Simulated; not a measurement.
## BaPb2C2O6F2: field gradients at two levels of theory

Cell: a computed structure from the Materials Project (it need not be an observed phase), atoms as given.

Space group R-3m:H (No. 166); a = 5.2488, c = 24.0514 Å, γ = 120.00°.

```
site  Wyckoff  site symmetry       x       y       z
  Ba       3a            -3m  0.0000  0.0000  0.0000
  Pb       6c             3m  0.0000  0.0000  0.2166
   C       6c             3m  0.0000  0.0000  0.4298
   O      18h             .m  0.8571  0.1429  0.4306
   F       6c             3m  0.0000  0.0000  0.3098
```

One atom of each set is listed; the run and its k-mesh use a cell of 13 atoms with edges of 8.57, 8.57, 8.57 Å.

First run. Computed with an electronic-structure code: DFT, PBE, plane waves and PAW, scalar-relativistic, 420 eV cutoff, Γ-centred 5×5×5 k-points, Fermi–Dirac smearing 0.02 eV.

```tsv
site	V_zz (10²¹ V/m²)	η
Ba	-4.77	0.00
Pb	-16.55	0.00
C	2.53	0.00
O	10.70	0.67
F	5.95	0.00
```

Second run. The same atoms and settings, except that the functional is r2SCAN and the cutoff is 500 eV.

(1) What does the second run give?

Answers

(1) 

```json
{"site": "Ba", "V_zz": "-5.28", "η": "0.00", "change of V_zz": "-0.51"}
{"site": "Pb", "V_zz": "-18.47", "η": "0.00", "change of V_zz": "-1.92"}
{"site": "C", "V_zz": "3.04", "η": "0.00", "change of V_zz": "+0.51"}
{"site": "O", "V_zz": "11.23", "η": "0.68", "change of V_zz": "+0.53"}
{"site": "F", "V_zz": "5.81", "η": "0.00", "change of V_zz": "-0.14"}
```

The largest change of V_zz is on Pb, from -16.55 to -18.47. In per cent, |V_zz| changes by +11 on Ba, +12 on Pb, +20 on C, +5 on O, -2 on F (all sites that start above 0.5).

Spin–orbit coupling is left out, which by the program's warning shifts gradients at and beside heavy atoms such as Pb by some per cent, and by up to a factor of two.
For the second run: At this cell the principal stresses reach 5 GPa in size with r2SCAN, which can matter for small gradients. The largest force is 0.7 eV/Å, so the atoms aren't at the calculated equilibrium and relaxing them would move these values.

Of two timed runs behind this (inputs of 13 atoms), the shorter needed 24 s of wall time and the longer 50 s, on one thread of Arm Neoverse V1. Launch command: `dft run input.yaml --threads 1 --pin off --max-ram 2560MiB --backend cpu --events-out ev --progress --plain --runs-dir out`. The hosts were shared, so the times are rough. The program was a development build.
